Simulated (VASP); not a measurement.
## ThH2 under changes of volume

One of the cells (14.374 Å³/atom); the others are scaled copies at fixed shape and fractional positions:

```
CELL_PARAMETERS angstrom
-2.06358 2.06358 2.53166
2.06358 -2.06358 2.53166
2.06358 2.06358 -2.53166
ATOMIC_POSITIONS crystal
Th 0.00000 0.00000 0.00000
H 0.25000 0.75000 0.50000
H 0.75000 0.25000 0.50000
```

| Property | Result |
| --- | --- |
| Program | VASP 6.6.1 |
| Functional | PBE |
| Potentials or basis | VASP PAW PBE potentials, release 64 (Th, H) |
| Cutoff | 520 eV |
| k mesh | 9 × 9 × 9 |
| Occupations | fermi-dirac, width 0.05 eV |
| Spin | no spin polarisation |

```tsv
volume (Å³/atom)	energy over the lowest point (meV/atom)	pressure (GPa)
13.529	0.00	0.3
13.811	1.06	-1.6
14.374	12.45	-4.9
14.656	?	?
14.938	34.35	-7.6
```

Task: What does the run at 14.656 Å³/atom give?

Result: Energy over the lowest point 22.22 meV/atom; pressure -6.3 GPa.

Worked out: A Birch-Murnaghan fit of order 2 (a polynomial in V^(-2/3)) to the other rows has its minimum at 13.58 Å³/atom with B0 = V·E''(V) = 96 GPa at fixed shape and positions, which overstates the stiffness. It gives 22.22 meV/atom at 14.656 Å³/atom, against the run's 22.22, and -dE/dV = -6.2 GPa, against -6.3.

Energies are extrapolated to zero smearing.

Time and hardware: 5 timed runs behind this (PBE equation of state; inputs of 3 atoms) took 49 to 75 s of wall time each (median 70 s), on one MPI rank of Intel Xeon Platinum 8488C (Sapphire Rapids). Launch command: `mpirun -np 1 vasp_std > vasp.out`. The hosts were shared, so the times are rough.
